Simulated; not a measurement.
Below is the output of a Python script on the Python package of the program (0.2.0) that makes a check of PAW against all-electron LAPW of ThAs, space group Fm-3m. Write a script that gives it. Use (first run): LDA, PAW, the default cutoff (420 eV here), 7×7×7 k-points, cold smearing of 0.1 eV.

```
CELL_PARAMETERS angstrom
0.00000 2.98600 2.98600
2.98600 0.00000 2.98600
2.98600 2.98600 0.00000
ATOMIC_POSITIONS crystal
Th 0.00000 0.00000 0.00000
As 0.50000 0.50000 0.50000
```

```console
$ python paw_lapw_thas.py
DeckWarning: basis.ecutwfc = 420 eV, auto-derived from the records' recommended cutoffs: set by Th (normal level)
DeckWarning: output.stress: scf.convergence.dr2_threshold = 1e-7 eV (the SCF's general default) is looser than the 2e-10 eV advised for a printed stress (1e-10 eV for each atom of the cell: 2). What an SCF threshold leaves in a stress goes as its square root, [...]
PAW levels at the first k-point near E_F: [-1.632 -1.632 -1.632  0.072  0.072  0.072  0.989  1.255]
LAPW levels at the first k-point near E_F: [-1.633 -1.633 -1.633  0.069  0.069  0.069  0.994  1.253  1.253  2.054
  2.335]
treatment = PAW; electrons in bands = 27.0; P GPa = -3.188; gap by band count eV = 0.0
treatment = LAPW; electrons in bands = 67.0; P GPa = -3.1364; gap by band count eV = 0.0
```
(Warnings from the package without file and line, shortened.)

The script that was run (others could print the same):

`paw_lapw_thas.py`:
```python
"""Checking the PAW result for ThAs with LAPW."""

import dft
from ase import Atoms
import numpy as np

SETTINGS = {
    "kmesh": (7, 7, 7),
    "smearing": "cold",
    "scf_tol": 1e-07,
}


def count_gap(report):
    # lowest empty less highest filled band, counting bands; zero where they overlap
    return max(report.get("gap_by_band_count_ev") or 0.0, 0.0)


def main() -> None:
    atoms = Atoms(
        ["Th", "As"],
        scaled_positions=[
            (0.0, 0.0, 0.0),
            (0.5, 0.5, 0.5),
        ],
        cell=[
            (0.0, 2.986, 2.986),
            (2.986, 0.0, 2.986),
            (2.986, 2.986, 0.0),
        ],
        pbc=True,
    )
    cell = dft.Crystal.from_ase(atoms)

    calculation = (
        cell.calculation()
        .functional(dft.Functional.LDA)
        .kpoints(*SETTINGS["kmesh"], center="gamma")
        .occupations(SETTINGS["smearing"], width=100 * dft.meV)
        .scf(tolerance=SETTINGS["scf_tol"])
        .stress()
        .forces()
        .band_table()
    )
    variants = {
        "PAW": calculation.pseudopotentials("paw"),
        "LAPW": calculation.pseudopotentials("all_electron", lapw=True),
    }
    # totals differ by the cores that each treatment holds, so compare what does not depend on them
    rows = []
    for label, variant in variants.items():
        summary = variant.run(threads=1, pin="off").report
        levels = np.array(summary["eigenvalues_ev"][0]) - summary["fermi_energy_ev"]
        print(label, "levels at the first k-point near E_F:", np.round(levels[np.abs(levels) < 5], 3))
        rows.append((label, summary["n_electrons"], np.trace(summary["stress_gpa"]) / 3, count_gap(summary)))
    for row in rows:
        print("; ".join(f"{name} = {round(v, 4) if isinstance(v, float) else v}" for name, v in zip(["treatment", "electrons in bands", "P GPa", "gap by band count eV"], row)))


if __name__ == "__main__":
    main()
```

PAW gives -3.188 GPa and LAPW -3.136 GPa, 0.05 GPa apart. They took 1.3 and 9.9 s of processor time.

What to keep in mind:
- The computed bands are complete only to about 1.3 eV above the Fermi level.
- The mesh is modest for a metal, so energies can be off by several to tens of meV an atom and pressures by half a GPa or more; differences at equal mesh fare better.
- A gap by band count of zero or less means overlapping bands, a metal, and at an odd count of electrons it is no gap at all.
- The starting cell is as deposited in a crystallographic database; the results hold for this polymorph, which needn't be the stable one.
- Levels are Kohn-Sham eigenvalues on this mesh, without spin-orbit coupling.
- Pressure is positive in compression; the treatments may keep other shells as core, so totals and counts of electrons can differ.
- Hardware and time: 12 s on 1 thread of Arm Neoverse V2, on a shared host, peak memory 0.47 GiB.

(A comment or docstring line of the script was reworded after the run, the code is as it ran; lines on the test bed's own set-up are left out of the output.)
